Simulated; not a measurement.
# In2Te3 (Imm2)

Method: DFT PBE, scalar-relativistic, plane waves, PAW.

Cutoff 420 eV; k points 10×10×10 on the computed 5-atom cell (Γ-centred); Gaussian smearing, width 0.01 eV; no spin polarisation.

The structure is relaxed at this level of theory with its symmetry kept. Whether it is the stable form of this composition wasn't checked.

It takes space group Imm2 (No. 44, orthorhombic). The conventional cell has a = 4.460 Å, b = 13.401 Å, c = 6.397 Å, α = 90.00°, β = 90.00°, γ = 90.00°. In (site symmetry m) is surrounded by 4 Te at 2.77 to 2.89 Å. Te (site symmetry m) is surrounded by 3 In at 2.87 to 2.89 Å. Te (site symmetry mm2) is surrounded by 2 In at 2.77 Å.

```
Volume per atom                                                   : 38.23 Å³
Formation energy from the elements' standard states (uncorrected) : -0.311 eV/atom
Kohn–Sham band gap                                                : 0.11 eV
Löwdin character of the top 1 eV of the valence band              : Te 5p 93 %
Löwdin character of the lowest 1 eV of the conduction band        : Te 5p 49 %, In 5s 34 %, In 5p 9 %
Bader charges (e)                                                 : In (2 in the cell) 0.71, Te (2 in the cell) -0.48, Te (1 in the cell) -0.47
```

Spin-orbit coupling is left out, which matters for the bands of heavy elements.

Cost: 3 timed runs behind this took 10 s to 11 min of wall time each, on one thread (processor not recorded). Of these: PBE single point, 11 min. The program was a development build.
